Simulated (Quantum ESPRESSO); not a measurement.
Crystal: NbAgO3.

```xyz
5
Lattice="4.0240 0.0000 0.0000 0.0000 4.0240 0.0000 0.0000 0.0000 4.0240" Properties=species:S:1:pos:R:3 pbc="T T T"
Ag    2.0120    2.0120    2.0120
Nb    0.0000    0.0000    0.0000
O     0.0000    0.0000    2.0120
O     0.0000    2.0120    0.0000
O     2.0120    0.0000    0.0000
```

The cell comes from a database or a generator and needn't be the stable form of this composition.

Base run:

| Item | Value |
| --- | --- |
| Program | Quantum ESPRESSO 7.5 |
| Functional | AM05 |
| Potentials or basis | PseudoDojo 0.4.1 SR PBE standard |
| Cutoff | 1143 eV |
| Density cutoff | 4572 eV |
| k mesh | 6 × 6 × 6, shifted |
| Occupations | fermi-dirac, width 0.05 eV |
| Spin | no spin polarisation |

Its results: pressure -9.6 GPa; electronic dielectric tensor (diagonal) 8.07.

Q: The run is repeated on the same cell with these changes: functional from AM05 to BLYP. What comes out?

A: Pressure 1.2 GPa; electronic dielectric tensor (diagonal) 7.73.

BLYP binds less tightly than AM05, so the same cell stands under more pressure.

Caveats: the potentials were made for another functional, which shifts forces and pressure; the cell is more than 3 GPa from zero pressure, which shifts response properties (some runs).

Timing: of two timed runs behind this (inputs of 5 atoms), the shorter took 17 min of wall time and the longer 18 min, on one thread of Intel Xeon at 2.5 GHz (Skylake/Cascade Lake). The hosts were shared, so the times are rough.
